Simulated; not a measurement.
A run on Ti₃AlN that went wrong

The input below was meant for crystalline Ti₃AlN, with PBE, plane waves and PAW.

```yaml
crystal:
  lattice:
    - [4.1170085867, 0.0, 0.0]
    - [0.0, 4.1170085867, 0.0]
    - [0.0, 0.0, 4.1170085867]
  atoms:
    - { symbol: Ti, position: [0.5, 0.0, 0.5] }
    - { symbol: Ti, position: [0.5, 0.5, 0.0] }
    - { symbol: Ti, position: [0.0, 0.5, 0.5] }
    - { symbol: Al, position: [0.0, 0.0, 0.0] }
    - { symbol: "N", position: [0.5, 0.5, 0.5] }
basis:
  ecutwfc: 420
kpoints:
  mp_grid: { grid: [10, 10, 10] }
hamiltonian:
  xc: pbe
scf:
  occupations: { method: gaussian, width: 0.1 }
  max_iter: 2
  convergence: { accept_max_iter: true }
  initial_density: { chi_scale: 0, normalization: atom }
output:
  forces: true
  stress: true
  eigenvalues: true
```

Command:

```bash
dft run input.yaml --threads 1 --pin off --max-ram 2560MiB --backend cpu --events-out ev --progress --plain --runs-dir out
```

The program printed (HF is the Harris–Foulkes energy, dr2 the density residual in eV):

```text
Warning: output.stress: scf.convergence.accept_max_iter lets an SCF close with its threshold on dr2 unmet. What such a close leaves in the stress no threshold then bounds, and a free energy that looks settled does not show it. To mend it, remove scf.convergence.accept_max_iter
Pseudopotential: Ti, paw, valence charge 12, recommended cutoff 420 eV (normal)
Pseudopotential: Al, paw, valence charge 3, recommended cutoff 420 eV (normal)
Pseudopotential: N, paw, valence charge 5, recommended cutoff 420 eV (normal)
Crystal: 5 atoms, lattice volume = 69.782 Å³
Basis set: ecut = 420 eV, 1357 PW (Γ), exchange–correlation on 60×60×60 points (8 copies of the dense FFT grid, shifted against one another)
Bands: 27, of which v1, the nominal top of the filled ones, is band 22 counted from 1 (21 counted from 0)
Symmetry: 48 space group operations
Space group: Pm-3m (ITA 221), of the structure as read, at distance tolerance 4.1e-5 Å
k-points: 56 of 1000
Initial density: superposition of atomic densities
SCF iter   1: HF=-8428.483552 eV  Δρ=1.12e-1  dr2=1.24e1
SCF iter   2: F=-8424.468196 eV  HF=-8425.690054 eV  Δρ=3.25e-2  dr2=1.48e0
stopped at the declared iteration budget: scf.max_iter = 2 spent with dr2 = 1.5e0 eV against the standard gate 1.0e-7 eV (scf.convergence.accept_max_iter; the run is reported unconverged — every observable carries the unconverged density's error)
SCF 1 stopped at its iteration budget after 2 iterations (unconverged): F = -8424.468196 eV  dr2 = 1.48e0
SCF stopped at the declared iteration budget after 2 iterations (unconverged)
Free energy (F): -8424.468196 eV
E sigma→0 (E₀):  -8424.458911 eV
Entropy (-TS):   -0.018571 eV (-3.714 meV/atom)
Fermi energy:    13.219461 eV
--- Forces (eV/Å), atoms counted from 1 ---
  atom   1  Ti     0.00000000     0.00000000    -0.00000000
  atom   2  Ti    -0.00000000    -0.00000000    -0.00000000
  atom   3  Ti    -0.00000000    -0.00000000     0.00000000
  atom   4  Al    -0.00000000     0.00000000     0.00000000
  atom   5  N      0.00000000    -0.00000000     0.00000000
--- Stress (GPa, compression-positive) ---
        0.293302      -0.000000       0.000000
        0.000000       0.293302      -0.000000
        0.000000       0.000000       0.293302
  P = ⅓ Tr σ = 0.2933 GPa (2.933 kbar)
```

**Question.** What is wrong, and how is it cured?

**Answer.** The fault is an unconverged density accepted at the iteration limit. The numbers come from a density that isn't self-consistent. The cure is a higher limit and no acceptance.

Fix (which also takes the starting density of the reference run):

```diff
 scf:
-  max_iter: 2
-  convergence: { accept_max_iter: true }
-  initial_density: { chi_scale: 0, normalization: atom }
```

The mended run converges, with a pressure of 1.16 GPa, no gap.

The mended run took 11 s on 1 thread of Intel(R) Xeon(R) Platinum 8488C (Sapphire Rapids), on a shared host, peak memory 0.43 GiB.